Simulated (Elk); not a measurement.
Zn in Elk: convergence with lmaxo

Zn:

```xyz
2
Lattice="2.6700 0.0000 0.0000 -1.3350 2.3123 0.0000 0.0000 0.0000 4.9660" Properties=species:S:1:pos:R:3 pbc="T T T"
Zn    1.3159    0.7449    3.6817
Zn   -0.0418    1.6098    1.3015
```

The cell isn't the ideal one: atoms moved at random, drawn with an rms of 0.1 Å.

```yaml
Program: Elk 11.2.3 (patched build)
Task: convergence study
Functional: PBEsol
Potentials_or_basis: APW+lo
rgkmax: 8
k_mesh: 9 × 9 × 5
Occupations: fermi-dirac, width 0.05 eV
Spin: no spin polarisation
```

These are the settings of the first run; the series varies lmaxo, with any setting tied to it.

Hardware: 4 threads of Intel(R) Xeon(R) Platinum 8488C (Sapphire Rapids), with other jobs on the host.

Question: The values tried are 3, 4, 5, 6, 7, 8, 10, 12, loosest first. From which on does the energy stay within 1 meV/atom of the tightest run that finished?

Answer: From 5 on.

| lmaxo | energy less the tightest run, at zero smearing (meV/atom) | SCF cycles | CPU time (s) | peak memory (GiB) |
| --- | --- | --- | --- | --- |
| 3 | 6.00 | 16 | 47 | 0.1 |
| 4 | 1.49 | 16 | 51 | 0.1 |
| 5 | 0.85 | 16 | 57 | 0.11 |
| 6 | -0.14 | 16 | 67 | 0.12 |
| 7 | -0.23 | 16 | 87 | 0.13 |
| 8 | -0.19 | 16 | 100 | 0.14 |
| 10 | -0.19 | 16 | 170 | 0.18 |
| 12 | 0.00 | 16 | 310 | 0.25 |

The tightest run that finished is the yardstick and may itself not be fully converged.
